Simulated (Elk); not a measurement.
# Pb in Elk: single point with PBE

Aim: the single point of Pb with PBE.

Program: Elk 11.2.3 (patched build). These are calculated values, not measurements. Logs are shortened: lines on timing, memory, paths and dates and some standing lists are left out, and cuts for length are marked.

## 1. The cell of the first run

The cell holds a slab with vacuum, 3 atoms: a = 3.480 Å, b = 3.480 Å, c = 20.590 Å, α = 90.00°, β = 90.00°, γ = 120.00°.

## 2. Single point, PBE (the (0 0 1) slab of Pb, cut from the database cell, not relaxed)

The input, elk.in:

```
tasks
  0
  33
  43
  53

xctype
  20

rgkmax
  8.0

gmaxvr
  14.0

lmaxapw
  9

lmaxo
  8

nrmtscf
  1.5

nempty
  8

epspot
  1e-06

epsengy
  1e-05

maxscl
  120

stype
  3

swidth
  0.001837466

tforce
  .true.

plot3d
  0 0 0
  1 0 0
  0 1 0
  0 0 1
  13 13 74

tshift
  .false.

sppath
  './'

avec
  6.57624821867 0.00000000000 0.00000000000
  -3.28812410941 5.69519801900 0.00000000000
  0.00000000000 0.00000000000 38.90946090604

atoms
  1
  'Pb.in'
  3
  0.3333333333 0.6666666666 0.3642544925   0.000 0.000 0.000
  0.6666666667 0.3333333334 0.5000000000   0.000 0.000 0.000
  0.3333333333 0.6666666666 0.6357455075   0.000 0.000 0.000

ngridk
  9 9 1
```

The input, Pb.in:

```
 'Pb'                                       : spsymb
 'lead'                                     : spname
  -82.0000                                  : spzn
   377702.4943                              : spmass
  0.220863E-06    2.8000    53.2955    700    : rminsp, rmt, rmaxsp, nrmt
  24                                        : nstsp
   1   0   1   2.00000  T                   : nsp, lsp, ksp, occsp, spcore
   2   0   1   2.00000  T
   2   1   1   2.00000  T
   2   1   2   4.00000  T
   3   0   1   2.00000  T
   3   1   1   2.00000  T
   3   1   2   4.00000  T
   3   2   2   4.00000  T
   3   2   3   6.00000  T
   4   0   1   2.00000  T
   4   1   1   2.00000  T
   4   1   2   4.00000  T
   4   2   2   4.00000  T
   4   2   3   6.00000  T
   4   3   3   6.00000  T
   4   3   4   8.00000  T
   5   0   1   2.00000  T
   5   1   1   2.00000  T
   5   1   2   4.00000  T
   5   2   2   4.00000  F
   5   2   3   6.00000  F
   6   0   1   2.00000  F
   6   1   1   1.00000  F
   6   1   2   1.00000  F
   1                                        : apword
    0.1500   0  F                           : apwe0, apwdm, apwve
   0                                        : nlx
   5                                        : nlorb
   0   2                                    : lorbl, lorbord
    0.1500   0  F                           : lorbe0, lorbdm, lorbve
    0.1500   1  F
   1   2                                    : lorbl, lorbord
    0.1500   0  F                           : lorbe0, lorbdm, lorbve
    0.1500   1  F
   2   2                                    : lorbl, lorbord
    0.1500   0  F                           : lorbe0, lorbdm, lorbve
    0.1500   1  F
   2   2                                    : lorbl, lorbord
    0.1500   0  F                           : lorbe0, lorbdm, lorbve
   -0.7322   0  T
   0   2                                    : lorbl, lorbord
    0.1500   0  F                           : lorbe0, lorbdm, lorbve
   -0.4439   0  T
```

Potentials or basis: APW+lo.

Command:

```bash
> OMP_NUM_THREADS=8 elk
```

INFO.OUT:

```text
┌─────────────────────────┐
│ Elk code version 11.2.3 │
└─────────────────────────┘

All units are atomic (Hartree, Bohr, etc.)

┌─────────────────────────────────────────────────┐
│ Ground-state run starting from atomic densities │
└─────────────────────────────────────────────────┘

Lattice vectors :
   6.576248219       0.000000000       0.000000000
  -3.288124109       5.695198019       0.000000000
   0.000000000       0.000000000       38.90946091

Reciprocal lattice vectors :
  0.9554361542      0.5516213208      -0.000000000
   0.000000000       1.103242642       0.000000000
   0.000000000      -0.000000000      0.1614821990

Unit cell volume      :    1457.277433
Brillouin zone volume :   0.1702148182

Muffin-tin inner radius fraction :   0.1000000000E-01

Nuclei treated as point charges

Species : 1 (Pb)
 parameters loaded from : Pb.in
 name : lead
 nuclear charge    :   -82.00000000
 electronic charge :    82.00000000
 atomic mass :    377702.4943
 muffin-tin radius :    2.800000000
 number of radial points in muffin-tin :   1049
 inner part over the whole radius :   0.9991470427E-02
 number on inner part of muffin-tin    :    761
 approximate nuclear radius :   0.1047603524E-03
 number of mesh points to nuclear radius :    412
 atomic positions (lattice), magnetic fields (Cartesian) :
  1 :   0.33333333  0.66666667  0.36425449    0.00000000  0.00000000  0.00000000
  2 :   0.66666667  0.33333333  0.50000000    0.00000000  0.00000000  0.00000000
  3 :   0.33333333  0.66666667  0.63574551    0.00000000  0.00000000  0.00000000

Total number of atoms per unit cell :    3
Total muffin-tin volume :    275.8569677
 ratio of muffin-tin to unit cell volume :   0.1892961226

Spin treatment :
 spin-unpolarised

Number of Bravais lattice symmetries :   24
Number of crystal symmetries         :   12
Crystal has no inversion symmetry
Complex Hermitian eigensolver will be used

k-point grid :      9     9     1
k-point offset :    0.000000000       0.000000000       0.000000000
k-point set is reduced with full crystal symmetry group
Total number of k-points :       19

Muffin-tin radius times maximum |G+k| :    8.000000000
 using average radius
Maximum |G+k| for APW functions       :    2.857142857
Maximum (1/2)|G+k|²                   :    4.081632653
Maximum |G| for potential and density :    14.00000000
Constant for pseudocharge density :   10
 order of it for each species :   17
 order of it for pair densities of each species (exact exchange by exxq0 0: 19) :   13
Radial integration step length :    1

G-vector grid sizes :     30    30   175
Number of G-vectors :    67667

Maximum angular momentum used for
 APW functions            :    9
 outer part of muffin-tin :    8
 inner part of muffin-tin :    2

Total nuclear charge    :   -246.0000000
Total core charge       :    204.0000000
Total valence charge    :    42.00000000
Total excess charge     :    0.000000000
Total electronic charge :    246.0000000

Effective Wigner radius, rₛ :    1.122465086

Number of empty states         :     24
Total number of valence states :     46
Total number of core states    :    204

Third-order local-orbitals added for an l without core states : T
Total number of local-orbitals :     45

Exchange-correlation functional :     20     0     0
 Perdew-Burke-Ernzerhof, Phys. Rev. Lett. 77, 3865 (1996)
 gradient requirement :    1
 generalised gradient approximation (GGA)
[... 18 lines left out ...]

Energies :
 Fermi                       :    -0.63642538129349E-01
 sum of occupied eigenvalues :     -38902.704662664
 electron kinetic            :      73109.542044743
 core electron kinetic       :      72723.893323092
 Coulomb                     :     -134725.59230457
 Coulomb potential           :     -110456.46292349
 nuclear-nuclear             :      7458.9805755523
 electron-nuclear            :     -173948.34747963
 Madelung                    :     -79497.360842820
 xc potential                :     -1555.7837839153
 exchange                    :     -1155.7260129059
 correlation                 :     -15.144975811626
 electron entropic           :    -0.86185953744570E-03
 total energy                :     -62786.922110400

Density of states at Fermi energy :    77.83754276
 (states/Hartree/unit cell)

Estimated indirect band gap :   0.3728349052E-02
 from k-point 18 to k-point 8
Estimated direct band gap   :   0.2936737052E-01
 at k-point 4

Charges :
 core                        :    204.0000000
 valence                     :    42.00000000
 interstitial                :    5.165320799
 muffin-tins (core leakage)
  species : 1 (Pb)
   atom 1                    :    80.22321965     (  0.1216392826E-02)
   atom 2                    :    80.38823990     (  0.1229841185E-02)
   atom 3                    :    80.22321965     (  0.1216392826E-02)
 total in muffin-tins        :    240.8346792
 total calculated charge     :    245.9963063
 total charge                :    246.0000000
 error                       :   0.3693662058E-02

┌─────────────────┐
│ Loop number : 2 │
└─────────────────┘

Energies :
 Fermi                       :    -0.62613423612201E-01
 sum of occupied eigenvalues :     -38902.491386140
 electron kinetic            :      73109.838178513
 core electron kinetic       :      72724.085935200
 Coulomb                     :     -134725.62483190
 Coulomb potential           :     -110457.21432047
 nuclear-nuclear             :      7458.9805755523
 electron-nuclear            :     -173947.65796475
 Madelung                    :     -79497.017671662
 xc potential                :     -1555.1152441811
 exchange                    :     -1155.7280743187
 correlation                 :     -15.144865156847
 electron entropic           :    -0.85761018165701E-03
 total energy                :     -62786.660450470

Density of states at Fermi energy :    77.18506892
 (states/Hartree/unit cell)

Estimated indirect band gap :   0.3746042229E-02
 from k-point 18 to k-point 3
Estimated direct band gap   :   0.2942536907E-01
 at k-point 4

Charges :
 core                        :    204.0000000
 valence                     :    42.00000000
 interstitial                :    5.165151551
 muffin-tins (core leakage)
  species : 1 (Pb)
   atom 1                    :    80.22556851     (  0.1215692663E-02)
   atom 2                    :    80.38371143     (  0.1229267889E-02)
   atom 3                    :    80.22556851     (  0.1215692663E-02)
 total in muffin-tins        :    240.8348484
 total calculated charge     :    245.9963083
 total charge                :    246.0000000
 error                       :   0.3691695595E-02

RMS change in Kohn-Sham potential (target) :   0.1423413517     (  0.1000000000E-05)
Absolute change in total energy (target)   :   0.2616599291     (  0.1000000000E-04)

[... 13 loops left out; their totals and residuals stand in TOTENERGY.OUT and RMSDVS.OUT ...]

┌──────────────────┐
│ Loop number : 16 │
└──────────────────┘

Energies :
 Fermi                       :     0.12383550784442E-01
 sum of occupied eigenvalues :     -38886.977797632
 electron kinetic            :      73110.510721731
 core electron kinetic       :      72721.518315079
 Coulomb                     :     -134725.49030664
 Coulomb potential           :     -110464.81691620
 nuclear-nuclear             :      7458.9805755523
 electron-nuclear            :     -173939.44912766
 Madelung                    :     -79493.081848539
 xc potential                :     -1532.6716031676
 exchange                    :     -1155.8424505856
 correlation                 :     -15.142724161730
 electron entropic           :    -0.97569936272956E-03
 total energy                :     -62785.965735353

Density of states at Fermi energy :    93.53788923
 (states/Hartree/unit cell)

Estimated indirect band gap :   0.6713108790E-03
 from k-point 3 to k-point 18
Estimated direct band gap   :   0.9905900989E-02
 at k-point 17

Charges :
 core                        :    204.0000000
 valence                     :    42.00000000
 interstitial                :    5.063066366
 muffin-tins (core leakage)
  species : 1 (Pb)
   atom 1                    :    80.28755350     (  0.1175213963E-02)
   atom 2                    :    80.36182664     (  0.1184397472E-02)
   atom 3                    :    80.28755350     (  0.1175213963E-02)
 total in muffin-tins        :    240.9369336
 total calculated charge     :    245.9964356
 total charge                :    246.0000000
 error                       :   0.3564394705E-02

RMS change in Kohn-Sham potential (target) :   0.4713420474E-07 (  0.1000000000E-05)
Absolute change in total energy (target)   :   0.5208858056E-05 (  0.1000000000E-04)

Convergence targets achieved

┌──────────────────┐
│ Loop number : 17 │
└──────────────────┘

Energies :
 Fermi                       :     0.12383526643754E-01
 sum of occupied eigenvalues :     -38886.977803093
 electron kinetic            :      73110.510714992
 core electron kinetic       :      72721.518308596
 Coulomb                     :     -134725.49030359
 Coulomb potential           :     -110464.81691183
 nuclear-nuclear             :      7458.9805755523
 electron-nuclear            :     -173939.44912588
 Madelung                    :     -79493.081847680
 xc potential                :     -1532.6716062584
 exchange                    :     -1155.8424505426
 correlation                 :     -15.142724164443
 electron entropic           :    -0.97569938225501E-03
 total energy                :     -62785.965739008

Density of states at Fermi energy :    93.53789118
 (states/Hartree/unit cell)

Estimated indirect band gap :   0.6713066698E-03
 from k-point 3 to k-point 18
Estimated direct band gap   :   0.9905903251E-02
 at k-point 17

Charges :
 core                        :    204.0000000
 valence                     :    42.00000000
 interstitial                :    5.063066440
 muffin-tins (core leakage)
  species : 1 (Pb)
   atom 1                    :    80.28755346     (  0.1175213957E-02)
   atom 2                    :    80.36182665     (  0.1184397497E-02)
   atom 3                    :    80.28755346     (  0.1175213957E-02)
 total in muffin-tins        :    240.9369336
 total calculated charge     :    245.9964356
 total charge                :    246.0000000
 error                       :   0.3564394717E-02

┌──────────────────────────────┐
│ Self-consistent loop stopped │
└──────────────────────────────┘

Warning : core states of species 1 leak from the muffin-tin :   0.1184397497E-02

Wrote STATE.OUT

Warning : forces can be off the total's slope at a low rgkmax or by a GGA

Forces :
 species :    1 (Pb)
  atom :    1
   Hellmann-Feynman          :    -0.00000000   -0.00000000    0.09940756
   IBS                       :     0.00000000    0.00000000   -0.10400917
   total force               :     0.00000000    0.00000000   -0.00460161
   total magnitude           :     0.00460161
  atom :    2
   Hellmann-Feynman          :     0.00000000    0.00000000    0.00000000
   IBS                       :    -0.00000000   -0.00000000   -0.00000000
   total force               :    -0.00000000   -0.00000000    0.00000000
   total magnitude           :     0.00000000
  atom :    3
   Hellmann-Feynman          :    -0.00000000   -0.00000000   -0.09940756
   IBS                       :     0.00000000    0.00000000    0.10400917
   total force               :    -0.00000000   -0.00000000    0.00460161
   total magnitude           :     0.00460161
```

It took 36 s on 8 threads of Arm Neoverse V2, shared host; peak memory 0.46 GiB.

What came out:

```yaml
Free_energy: -1708493.1646 eV
Largest_force: 0.237 eV/Å
Band_gap_on_the_k_mesh: none (metal or under the smearing width)
Work_function: 4.04 eV
Density_of_states_at_the_Fermi_level: 3.44 states/eV per cell
```

Forces in eV/Å, atoms in the order of the input:
```
Pb   0.000  0.000 -0.237
Pb   0.000  0.000  0.000
Pb   0.000  0.000  0.237
```

Caveat: levels beside a vacuum are less certain in this program; with lmaxo under 10 this program's forces and energies of distorted or low-symmetry cells aren't converged; forces at this basis size can be off by some per cent; some core charge leaks from the spheres. The run has no spin-orbit coupling, so splittings on Pb are missing.
